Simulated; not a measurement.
GdCd3 with scf.algorithm changed

All numbers are calculated (PBEsol, collinear spin, no spin-orbit coupling; PAW set soft_2, 420 eV, k-mesh 4×4×4), not measured. These are the settings of the reference run.

Cell:

```
cell
1.0
    -6.6784    0.0000    0.0000
    -3.3392   -5.6022   -4.8874
    -3.3392   -5.6022    4.8874
Gd Cd
4 12
Direct
  0.3435 0.5315 0.7815
  0.3435 0.0315 0.2815
  0.6565 0.9685 0.7185
  0.6565 0.4685 0.2185
  0.8542 0.2909 0.5409
  0.8542 0.7909 0.0409
  0.1458 0.2091 0.9591
  0.1458 0.7091 0.4591
  0.6859 0.2091 0.9591
  0.6859 0.7091 0.4591
  0.3141 0.2909 0.5409
  0.3141 0.7909 0.0409
  0.8339 0.0411 0.2911
  0.8339 0.5411 0.7911
  0.1661 0.4589 0.2089
  0.1661 0.9589 0.7089
```

The reference run of this cell is solved again as a single point with these keys changed:

| key | reference run | changed run |
| --- | --- | --- |
| scf.algorithm | not typed | density_mixing |

Q: How far do the results move?

A: 

| quantity | reference run | changed run |
| --- | --- | --- |
| energy, changed less reference (meV an atom) | 0 | 0.0 |
| pressure (GPa) | 0.0 | 0.0 |
| largest force (eV/Å) | 0.02 | 0.02 |
| gap on the mesh (eV) | 0.00 | 0.00 |
| moment of the cell (μB) | 29.45 | 29.45 |

The results hardly move, so this setting matters little here, or the typed value is the one that the program takes anyway. It took 16 iterations.

Caveats: the reference run: Gd without a U keeps its half-filled shell, but its 4f levels lie too near the Fermi level; the reference run: open f or d shells may hold a state above the lowest; a single point, atoms not relaxed again.

Of two timed runs behind this (inputs of 16 atoms), the shorter needed 33 s of wall time and the longer 40 s, on 8 threads of Arm Neoverse V2. Among them: PBEsol single point, 40 s. Launch command: `dft run input.yaml --threads 8 --pin off --max-ram 14336MiB --backend cpu --events-out ev --progress --plain --runs-dir out`. The hosts were shared, so the times are rough. The program was a development build.
